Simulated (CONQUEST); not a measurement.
Ti3AlC:

```
CELL_PARAMETERS angstrom
4.16994 0.00000 0.00000
0.00000 4.16994 0.00000
0.00000 0.00000 4.16994
ATOMIC_POSITIONS crystal
Ti 0.50000 0.50000 0.00000
Ti 0.50000 0.00000 0.50000
Ti 0.00000 0.50000 0.50000
Al 0.00000 0.00000 0.00000
C 0.50000 0.50000 0.50000
```

The cell comes from a database or a generator and needn't be the stable form of this composition.

- Program: CONQUEST 1.3
- Task: single point
- Functional: PBE
- Potentials or basis: PseudoDojo NC PBE, DZP, grid cutoff 150 Ha
- k mesh: 7 × 7 × 7
- Occupations: fermi-dirac, width 0.05 eV
- Spin: no spin polarisation

On this cell: pressure 2.5 GPa; largest force zero by symmetry; band gap on the k mesh none (metal or under the smearing width).

The same run follows on a disturbed copy (atoms moved at random, drawn with an rms of 0.05 Å):

```
Ti Al C
1.0
     4.16994    0.00000    0.00000
     0.00000    4.16994    0.00000
     0.00000    0.00000    4.16994
Ti Al C
3 1 1
Direct
  0.49544 0.49444 0.99911
  0.49271 0.99429 0.50221
  0.99562 0.51157 0.49793
  0.98895 0.99319 0.98771
  0.50411 0.50353 0.50168
```

What does the disturbed cell give?

The energy (extrapolated to zero smearing) moves by +12.6 meV/atom; pressure 3.2 GPa; largest force 1.042 eV/Å; band gap on the k mesh none (metal or under the smearing width).

Forces on the atoms (eV/Å):
```
Ti  -0.126  0.214  0.204
Ti   0.017  0.938 -0.210
Ti   0.570 -0.645 -0.017
Al   0.212  0.237  0.321
C   -0.672 -0.742 -0.287
```

Stress tensor (GPa, compression positive):
```
 3.19  0.01 -0.03
 0.01  3.31  0.11
-0.03  0.11  3.00
```

Caveats: the basis of atomic orbitals isn't converged, which shifts pressures, moduli and gaps.

Of two timed runs behind this (PBE single point), the shorter needed 2.2 min of wall time and the longer 3.3 min, on one thread of AMD EPYC 9B45 (Zen 5). Launch command: `OMP_NUM_THREADS=1 Conquest`. The hosts were shared with other jobs.
